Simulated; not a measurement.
Input and output of a single-point calculation on GaAs (P6_3mc) from a database structure (r2SCAN+rVV10). Cell and atoms come from a relaxation with r2SCAN+rVV10.

The input:
```yaml
crystal:
  lattice:
    - [3.9802891796, 0.0, 0.0]
    - [-1.9901445898, 3.447031544, 0.0]
    - [0.0, 0.0, 6.5590020275]
  atoms:
    - { symbol: Ga, position: [0.3333333333, 0.6666666667, 1.0000768556] }
    - { symbol: Ga, position: [0.6666666667, 0.3333333333, 0.5000768556] }
    - { symbol: As, position: [0.3333333333, 0.6666666667, 0.3739231444] }
    - { symbol: As, position: [0.6666666667, 0.3333333333, 0.8739231444] }
kpoints:
  mp_grid: { grid: [12, 12, 4] }
  band_path:
    path:
      - [0.0, 0.0, 0.0]
      - [0.5, 0.0, 0.0]
      - [0.3333333333, 0.3333333333, 0.0]
      - [0.0, 0.0, 0.5]
      - [0.5, 0.0, 0.5]
      - [0.3333333333, 0.3333333333, 0.5]
    npoints: 1
hamiltonian:
  xc: r2scan
  dispersion: rvv10
scf:
  occupations: { method: fermi_dirac, width: 0.03 }
  n_extra_bands: 5
output:
  forces: true
  stress: true
  eigenvalues: true
```

Run as `dft run input.yaml --threads 2 --pin off --max-ram 2211MiB --backend cpu --events-out ev --progress --plain --runs-dir out`. It took 13 s on 2 threads of Intel(R) Xeon(R) 6975P-C (Granite Rapids), on a shared host; peak host memory 0.74 GiB.

Abridged output:
```
Functional definition: r2SCAN+rVV10
Crystal: 4 atoms, lattice volume = 89.991 Å³
Basis set: ecut = 500 eV, 2297 PW (Γ)
Bands: 33, of which v1, the nominal top of the filled ones, is band 28 counted from 1 (27 counted from 0)
Symmetry: 12 space group operations
Space group: P63mc (ITA 186)
k-points: 57 of 576 (time reversal used)
rVV10 density: all electrons in the spheres
preconditioner: auto → Resta (q_TF=auto, 2.521 Å⁻¹)  ε∞=3.4  [insulator: Δε(μ)=0.973 eV  σ=0.030 eV  ℏωp=23.5 eV]
SCF 1 converged in 7 iterations: F = -17306.586548 eV  dr2 = 7.49e-8
Free energy (F): -17306.586548 eV
Fermi energy:    8.611734 eV
--- Stress (GPa, compression-positive) ---
       -0.055040       0.000000       0.000000
        0.000000      -0.055040       0.000000
        0.000000       0.000000       0.130581
  P = ⅓ Tr σ = 0.0068 GPa (0.068 kbar)
--- Band table (eV; the first three rows and the last of 57) ---
  k-point 0: bands = […, 1.1129, 6.7649, 6.7649, 7.8894, 8.0829, 8.0829, 9.1243, 9.1630, 11.8508, 11.8508, …]
  k-point 1: bands = […, 1.9010, 5.9911, 6.9189, 6.9189, 7.8348, 7.8348, 9.3655, 10.3070, 12.0954, 12.0954, …]
  k-point 2: bands = […, 3.7248, 3.7248, 7.3332, 7.3332, 7.3332, 7.3332, 9.9242, 9.9242, 12.7066, 12.7066, …]
  k-point 56: bands = […, 1.1298, 1.1298, 4.0445, 4.0445, 6.2349, 6.2349, 10.4864, 10.4864, 13.1042, 13.1042, …]
```

The rows of the band table are 0: (0, 0, 0) = Γ, 1: (0, 0, 1/4), 2: (0, 0, -1/2) = A, 56: (1/3, 1/3, -1/2) = H.

Levels at the listed points, from bands.tsv (eV from the Fermi energy, bands near the gap, counted from 0):
```tsv
# k_distance	band_23	band_24	band_25	band_26	band_27	band_28	band_29	band_30	band_31
# fermi_ev = 8.611734
# [0, 0, 0] at k_distance = 0.000000
# [0.5, 0, 0] at k_distance = 0.911391
# [0.3333333333, 0.3333333333, 0] at k_distance = 1.437582
# [0, 0, 0.5] at k_distance = 2.593838
# [0.5, 0, 0.5] at k_distance = 3.505229
# [0.3333333333, 0.3333333333, 0.5] at k_distance = 4.031421
# levels_relative_to = fermi_ev
0.000	-1.847	-1.847	-0.722	-0.529	-0.529	0.513	0.551	3.239	3.239
0.911	-6.544	-4.836	-3.399	-3.059	-1.814	1.026	2.172	3.510	4.347
1.438	-6.997	-5.291	-3.740	-3.740	-3.491	1.852	4.662	4.662	6.348
2.594	-4.887	-1.279	-1.279	-1.279	-1.279	1.313	1.313	4.095	4.095
3.505	-7.497	-2.841	-2.841	-2.737	-2.737	1.030	1.030	2.698	2.698
4.031	-7.482	-4.567	-4.567	-2.377	-2.377	1.875	1.875	4.493	4.493
```
In order the rows are Γ, M, K, A, L, H.

With r2SCAN+rVV10 the gap is 1.04 eV and direct, at Γ. Edges are sought over the mesh and the listed points. The mean stress is close to zero (0.01 GPa).

Calculated for a static, non-magnetic cell.

The runs are scalar-relativistic, without spin-orbit coupling.
